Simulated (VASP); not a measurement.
Si:

```
Si
1.0
     0.00000    2.71785    2.71785
     2.71785    0.00000    2.71785
     2.71785    2.71785    0.00000
Si
2
Direct
  0.75000 0.75000 0.75000
  0.50000 0.50000 0.50000
```

Base run:

| Property | Result |
| --- | --- |
| Program | VASP 6.6.1 |
| Functional | PBE0 |
| Potentials or basis | VASP PAW PBE potentials, release 64 (Si) |
| Cutoff | 520 eV |
| k mesh | 6 × 6 × 6 |
| Occupations | gaussian, width 0.03 eV |
| Spin | no spin polarisation |

Its results: band gap on the k mesh 1.96 eV, indirect (least direct gap 3.99 eV); pressure -0.3 GPa.

Q: The run is repeated on the same cell with these changes: functional from PBE0 to PBEsol. What comes out?

A: Band gap on the k mesh 0.59 eV, indirect (least direct gap 2.51 eV); pressure 0.1 GPa.

PBE0 gives the wider gap, since exact exchange removes part of the self-interaction.

Caveats: the PAW data sets were made with another functional, which shifts forces and pressure a little; the mesh misses the band edges, which the band path finds closer together.

Wall times with 2 atoms in the input: PBEsol band structure, 8.8 s; PBE0 band structure, 2.9 min. They ran on 4 MPI ranks of Intel Xeon Platinum 8375C (Ice Lake). Launch command: `mpirun -np 4 vasp_std > vasp.out`. This isn't a like-for-like benchmark. The hosts were shared, so the times are rough.
